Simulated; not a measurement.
The system is SnS.

```xyz
8
Lattice="11.2000 0.0000 0.0000 0.0000 3.9870 0.0000 0.0000 0.0000 4.3340" Properties=species:S:1:pos:R:3 pbc="T T T"
Sn    9.8627    2.9903    3.8148
Sn    6.9373    0.9968    1.6478
Sn    4.2627    2.9903    2.6862
Sn    1.3373    0.9968    0.5192
S     1.6710    2.9903    2.2567
S     3.9290    0.9968    0.0897
S     7.2710    2.9903    4.2443
S     9.5290    0.9968    2.0773
```

* Program: an electronic-structure code
* Task: relaxation of cell and atoms
* Functional: BLYP
* Dispersion: D3(BJ)
* Potentials or basis: built-in PAW
* Cutoff: 420 eV (not typed: the program's choice for these potentials)
* k mesh: 3 × 7 × 6
* Occupations: fermi-dirac, width 0.05 eV
* Spin: no spin polarisation

At the start: volume 24.19 Å³/atom.

Question: How do energy, volume and symmetry change on relaxing?

Answer: It ends after 5 steps and the volume is 24.71 Å³/atom (+2.1 %); space group Pnma (No. 62, to 0.05 Å).

Step by step:
```csv
step,energy change (eV),largest force (eV/Å),volume (Å³)
1,0.0000,0.1902,193.53
2,-0.0025,0.0735,202.68
3,-0.0246,0.0340,199.15
4,-0.0274,0.0069,197.67
5,-0.0281,0.0068,197.67
```

Final structure:
```
Sn S
1.0
    11.30908    0.00000    0.00000
     0.00000    4.02484    0.00000
     0.00000    0.00000    4.34279
Sn S
4 4
Cartesian
  9.9610 3.0186 3.7961
  7.0026 1.0062 1.6247
  4.3065 3.0186 2.7181
  1.3481 1.0062 0.5467
  1.6748 3.0186 2.2998
  3.9798 1.0062 0.1284
  7.3293 3.0186 4.2144
  9.6343 1.0062 2.0430
```

Caveat: the plane-wave basis is chosen anew once the cell has moved, so the energies of steps on either side of that aren't comparable; the PAW data sets come from PBE, with cores solved anew for the run's functional, which leaves a small shift of forces and pressure.

Run time: the BLYP+D3(BJ) cell relaxation behind this (8 atoms in its input) took 28 s on 4 threads of Intel Xeon Platinum 8259CL (Skylake/Cascade Lake), with a peak memory of 0.76 GiB. The command was `dft run input.yaml --threads 4 --pin off --max-ram 11264MiB --backend cpu --events-out ev --progress --plain --runs-dir out`. The host was shared, so the time is rough. The program was a development build.
